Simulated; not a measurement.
## VRu: checking dH/dP = V

Theory: DFT PBEsol, scalar-relativistic, plane waves, PAW. Settings: 420 eV cutoff, 14×14×14 k-mesh, Gaussian smearing of 0.10 eV, no spin polarisation.

Starting point, cell and atoms relaxed:

```xyz
2
Lattice="2.9705 0.0000 0.0000 0.0000 2.9705 0.0000 0.0000 0.0000 2.9705" Properties=species:S:1:pos:R:3 pbc="T T T"
V     1.4853    1.4853    1.4852
Ru    0.0000    0.0000    0.0000
```

Cell and atoms were relaxed at each target pressure within the start's symmetry (Pm-3m), at zero temperature; other phases can be more stable under pressure. H = E + PV with P the target; E is the free energy at the smearing used, whose derivative the pressure is, per atom and counted from zero pressure.

| P (GPa) | V (Å³/atom) | E − E0 (meV) | H − H0 (meV) |
| --- | --- | --- | --- |
| 0 | 13.106 | 0.0 | 0.0 |
| 3 | 12.970 | 1.2 | 244.1 |
| 8 | 12.755 | 8.5 | 645.4 |
| 15 | 12.481 | 28.0 | 1196.5 |
| 30 | 11.985 | 96.9 | 2340.9 |
| 60 | 11.222 | 307.4 | 4509.8 |

Thermodynamics gives dH/dP = V along a relaxed path. Integrate V over P by the trapezoid rule and compare with the computed enthalpies.

With 1 eV/Å³ = 160.22 GPa, each step adds the mean volume times ΔP / 160.22:
```csv
P (GPa),∫V dP (meV),H − H0 (meV),difference (meV)
3,244.1,244.1,0.0
8,645.5,645.4,0.2
15,1196.8,1196.5,0.3
30,2342.1,2340.9,1.1
60,4514.7,4509.8,4.9
```

V(P) curves upward, so the trapezoid rule runs high; integrating a smooth curve through the same points puts that excess at about 4.3 meV at 60 GPa, against the 4.9 meV found.

At 60 GPa, how much of the enthalpy change is stored energy and how much is the PV term?

E rises by 307 meV/atom and PV is 60 × 11.222 / 160.22 = 4202 meV/atom, so PV makes 93 % of ΔH. So between rival structures at high pressure a small difference in volume can outweigh the difference in energy: 1 % of this volume is worth 42.0 meV/atom at this pressure.

What bulk modulus do the lowest pressures give?

From the pressures that the runs reached, -3.07 GPa (13.257 Å³) and 2.94 GPa (12.970 Å³), B = −ΔP/Δln V = 6.01 / 0.0219 = 275 GPa, a mean over that range.

Timing: 7 of the runs behind this (inputs of 2 atoms) took 16 to 57 s of wall time each (median 20 s), on one thread (processor not recorded). For example: PBEsol cell relaxation, 50 s. The program was a development build.
